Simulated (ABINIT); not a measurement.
Here is an ABINIT 10.8.3 (patched build) calculation.

The input run.abi:

```
# Datasets
ndtset 2

# Pseudopotentials
pp_dirpath "./"
pseudos "Hf.GGA_PBE-JTH.xml, B.GGA_PBE-JTH.xml"

# Structure
acell 5.9337400313 5.9337400314 6.5762469137
rprim
     1.0000000000     0.0000000000     0.0000000000
    -0.5000000000     0.8660254038     0.0000000000
     0.0000000000     0.0000000000     1.0000000000
ntypat 2
znucl 72 5
natom 3
typat 1 2 2
xred
            0.0            0.0            0.0
            2/3            1/3            1/2
            1/3            2/3            1/2

# Plane-wave basis
ecut 380.959407 eV
pawecutdg 28.0

# Exchange and correlation
ixc 11

# SCF cycle
nstep 80

# Output
iomode 3
prteig 0
prtebands 0
prtwf 0

# Dataset 1: electrons
kptopt1 1
ngkpt1 7 7 6
nshiftk1 1
shiftk1 0.0 0.0 0.0
nband1 13
occopt1 3
tsmear1 0.00183747
tolvrs1 1.0e-10
prtden1 1

# Dataset 2: positron in the electrons' density
positron2 1
ixcpositron2 11
getden2 1
kptopt2 0
nkpt2 1
kpt2 0.0 0.0 0.0
nband2 1
occopt2 2
occ2 1.0
posocc2 1.0
toldfe2 1.0e-7
nline2 10
nnsclo2 2
optforces2 0
optstress2 0
prtden2 0
```

Potentials or basis: JTH PAW PBE v2.0.

Command:

```sh
$ abinit run.abi > log 2>&1
```

Problem. What does it give for the positron lifetime, core in the independent-particle model?

Solution. 91 ps.

Problem. What does it give for the positron lifetime?

Solution. 83 ps.

Problem. Estimate the band gap on the k mesh.

Solution. None (metal or under the smearing width).

Caveat: the PAW basis is incomplete for the positron. Spin-orbit coupling is left out, which matters for the levels of Hf.

Time and hardware: the ABINIT run behind this (3 atoms in its input) took 7.9 s (wall time) on one thread of Arm Neoverse V1. The host was shared with other jobs.
